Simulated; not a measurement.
## How long does this run take?

```yaml
crystal:
  lattice:
    - [3.4898121354, 2.0148439758, 5.6108403897]
    - [-3.4898121354, 2.0148439758, 5.6108403897]
    - [0.0, -4.0296879516, 5.6108403897]
  atoms:
    - { symbol: Al, position: [0.997573, 0.997573, 0.997573] }
    - { symbol: Mo, position: [0.186815, 0.6007, 0.6007] }
    - { symbol: Mo, position: [0.595142, 0.595142, 0.595142] }
    - { symbol: Mo, position: [0.6007, 0.186815, 0.6007] }
    - { symbol: Mo, position: [0.6007, 0.6007, 0.186815] }
    - { symbol: S, position: [0.364834, 0.364834, 0.364834] }
    - { symbol: S, position: [0.35978, 0.898895, 0.35978] }
    - { symbol: S, position: [0.35978, 0.35978, 0.898895] }
    - { symbol: S, position: [0.860014, 0.860014, 0.400124] }
    - { symbol: S, position: [0.861627, 0.861627, 0.861627] }
    - { symbol: S, position: [0.400124, 0.860014, 0.860014] }
    - { symbol: S, position: [0.860014, 0.400124, 0.860014] }
    - { symbol: S, position: [0.898895, 0.35978, 0.35978] }
kpoints:
  mp_grid: { grid: [6, 6, 6] }
scf:
  occupations: { method: fermi_dirac, width: 0.05 }
hamiltonian:
  xc: lda
  pseudopotentials: { kind: paw }
output:
  forces: true
  stress: true
  populations: true
  efg:
    quadrupole_moments_barn: { Al: 0.1466, Mo: -0.022, S: -0.0694 }
    contact_densities: true
```

```sh
dft run input.yaml --threads 1 --pin off --max-ram 2560MiB --backend cpu --events-out ev --progress --plain --runs-dir out
```

It runs on 1 thread of Arm Neoverse V1 (aarch64; 8 cores open to the job, memory cap 2.5 GiB, no GPU), a shared host with a load of 0.6 a core.

Problem. How much time and memory should be set aside?

Solution. About 65 s of wall time (65 s of CPU time) and 0.63 GiB. The run holds 107 valence electrons in 67 bands, about 4621 plane waves a k-point and 32 irreducible k-points, and took 7 SCF iterations. Times on a shared host vary by tens of per cent.
